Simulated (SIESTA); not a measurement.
Nb3Si under changes of volume

One of the cells (18.788 Å³/atom); the others are scaled copies at fixed shape and fractional positions:

```
Nb Si
1.0
     4.22000    0.00000    0.00000
     0.00000    4.22000    0.00000
     0.00000    0.00000    4.22000
Nb Si
3 1
Cartesian
  2.1100 2.1100 0.0000
  2.1100 0.0000 2.1100
  0.0000 2.1100 2.1100
  0.0000 0.0000 0.0000
```

```yaml
Program: SIESTA 5.4.2
Functional: PBEsol
Potentials_or_basis: PseudoDojo 0.4 standard (PBEsol files)
Basis: DZP (energy shift 0.003 Ry; two zetas on semicore shells)
Grid_cutoff: 800 Ry
Energy_shift: 0.003 Ry
k_mesh: 6 × 6 × 6
Occupations: fermi-dirac, width 0.05 eV
Spin: no spin polarisation
```

| volume (Å³/atom) | energy over the lowest point (meV/atom) | pressure (GPa) |
| --- | --- | --- |
| 17.661 | 0.00 | -11.3 |
| 18.036 | 30.02 | -14.1 |
| 18.412 | 66.25 | -16.6 |
| 18.788 | 108.19 | -18.9 |
| 19.164 | 155.15 | -20.9 |
| 19.539 | ? | ? |
| 19.915 | 261.57 | -24.2 |

Problem. What does the run at 19.539 Å³/atom give?

Solution. Energy over the lowest point 206.42 meV/atom; pressure -22.6 GPa.

Worked out: A Birch-Murnaghan fit of order 3 (a polynomial in V^(-2/3)) to the other rows has no minimum within the range. It gives 206.31 meV/atom at 19.539 Å³/atom, against the run's 206.42, and -dE/dV = -22.7 GPa, against -22.6.

Energies are extrapolated to zero smearing.

Caveats: the basis of atomic orbitals isn't converged, which shifts pressures, moduli and gaps.

Time and hardware: 7 timed runs behind this (PBEsol single point; inputs of 4 atoms) took 2.1 to 2.9 min of wall time each (median 2.5 min), on one thread of Intel Xeon 6975P-C (Granite Rapids). Launch command of the longest: `siesta Nb3Si.fdf > Nb3Si.out 2>&1`. The hosts were shared with other jobs.
